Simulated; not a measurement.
Crystal: RbAlF4.

```
Rb Al F
1.0
     3.65860    0.00000    0.00000
     0.00000    3.65860    0.00000
     0.00000    0.00000    6.30610
Rb Al F
1 1 4
Direct
  0.50000 0.50000 0.50000
  0.00000 0.00000 0.00000
  0.00000 0.00000 0.72300
  0.00000 0.00000 0.27700
  0.00000 0.50000 0.00000
  0.50000 0.00000 0.00000
```

* Program: an electronic-structure code
* Task: single point
* Functional: PBE
* Potentials or basis: built-in PAW
* Cutoff: 420 eV (not typed: the program's choice for these potentials)
* k mesh: 7 × 7 × 4
* Occupations: fermi-dirac, width 0.05 eV
* Spin: no spin polarisation

On this cell: pressure 4.5 GPa; largest force 0.688 eV/Å; band gap on the k mesh 7.19 eV, indirect (least direct gap 7.63 eV).

The same run follows on a disturbed copy (atoms moved at random, drawn with an rms of 0.05 Å):

```
Rb Al F
1.0
     3.65860    0.00000    0.00000
     0.00000    3.65860    0.00000
     0.00000    0.00000    6.30610
Rb Al F
1 1 4
Direct
  0.49554 0.49225 0.50851
  0.00059 0.99286 0.00615
  0.99780 0.99478 0.72635
  0.00803 0.99737 0.27490
  0.98925 0.50543 0.00055
  0.49358 0.00051 0.99272
```

Question: What does the disturbed cell give?

Answer: The energy moves by +13.6 meV/atom; pressure 5.6 GPa; largest force 1.549 eV/Å; band gap on the k mesh 7.14 eV, indirect (least direct gap 7.55 eV).

Forces in eV/Å, atoms in the order of the input:
```
Rb   0.030  0.013  0.062
Al  -0.297  0.505 -1.280
F   -0.035  0.099 -0.728
F   -0.128  0.079  1.542
F    0.028 -0.766  0.115
F    0.401  0.071  0.288
```

Stress tensor (GPa, compression positive):
```
 4.28  0.07 -0.29
 0.07  4.54 -0.02
-0.29 -0.02  7.82
```

Caveats: odd divisions of the mesh miss points on the zone boundary, where band edges often lie, so the gap on the mesh can be too wide.

A k mesh can miss the band edges.

Time and hardware: of two timed runs behind this (PBE single point; inputs of 6 atoms), the shorter took 2.3 s of wall time and the longer 8.7 s, on 2 threads of Arm Neoverse V2. Launch command: `dft run input.yaml --threads 2 --pin off --max-ram 5120MiB --backend cpu --events-out ev --progress --plain --runs-dir out`. The hosts were shared, so the times are rough. The program was a development build.
